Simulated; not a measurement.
A (001) slab of LiNbO₂ (P6_3/mmc (No. 194)), 16 planes, outer planes Li (top) and O (bottom), with 16 atoms (Li4Nb4O8) in a surface cell of A = 7.244 Å², as cut from the bulk:

```xyz
16
Lattice="2.8922 0.0000 0.0000 -1.4461 2.5047 0.0000 0.0000 0.0000 34.5028" Properties=species:S:1:pos:R:3 pbc="T T T"
O     0.0000    1.6698    7.5000
Nb    1.4461    0.8349    8.8159
O     0.0000    1.6698   10.1318
Li    0.0000    0.0000   11.4140
O     1.4461    0.8349   12.6963
Nb    0.0000    1.6698   14.0122
O     1.4461    0.8349   15.3280
Li    0.0000    0.0000   16.6103
O     0.0000    1.6698   17.8925
Nb    1.4461    0.8349   19.2084
O     0.0000    1.6698   20.5243
Li    0.0000    0.0000   21.8066
O     1.4461    0.8349   23.0888
Nb    0.0000    1.6698   24.4047
O     1.4461    0.8349   25.7206
Li    0.0000    0.0000   27.0028
```

Level of theory: DFT PBEsol, scalar-relativistic, plane waves, PAW. Settings: cutoff 420 eV, Γ-centred mesh 9×9×1 on the computed 16-atom cell, Gaussian smearing of 0.05 eV; no spin polarisation. A dipole correction removes the field between periodic images along c.

Against the same 16 atoms in the bulk, the slab as cut lies 2.218 eV higher and the relaxed slab 1.886 eV higher.

Q: Work out the surface energy before and after relaxation.

A: The slab has two faces, so γ = (E_slab − N·E_bulk)/(2A), the mean of both. As cut: 2.218/(2 × 7.244) = 0.1531 eV/Å², and 1 eV/Å² = 16.02 J/m², so γ = 2.45 J/m². Relaxed: 1.886/(2 × 7.244) = 0.1302 eV/Å² = 2.09 J/m². Relaxation recovers 15 % of the cost of cutting.

Q: What is the ideal work of this cut, per area?

A: Griffith's ideal work is 2γ: 4.91 J/m² if the new faces stay rigid, 4.17 J/m² if they relax. Other cuts parallel to this plane can cost less. One thickness was run, 16 planes, so γ can still shift with it.

Spin polarisation was left out, and a magnetic state may lie lower.

Wall time of the runs, where recorded: PBEsol cell relaxation (8 atoms), 8 s on 4 threads; PBEsol single point (2 runs, 8 to 16 atoms), 3.9 to 71 s each on 2 to 4 threads; PBEsol relaxation (16 atoms), 1.8 min on 2 threads. They ran on various AMD EPYC, Arm Neoverse and Intel Xeon processors. Launch command of the longest: `dft run input.yaml --threads 2 --pin off --max-ram 5120MiB --backend cpu --events-out ev --progress --plain --runs-dir out`. Each time covers all that its run computed. The hosts were shared, so the times are rough. The program was a development build.
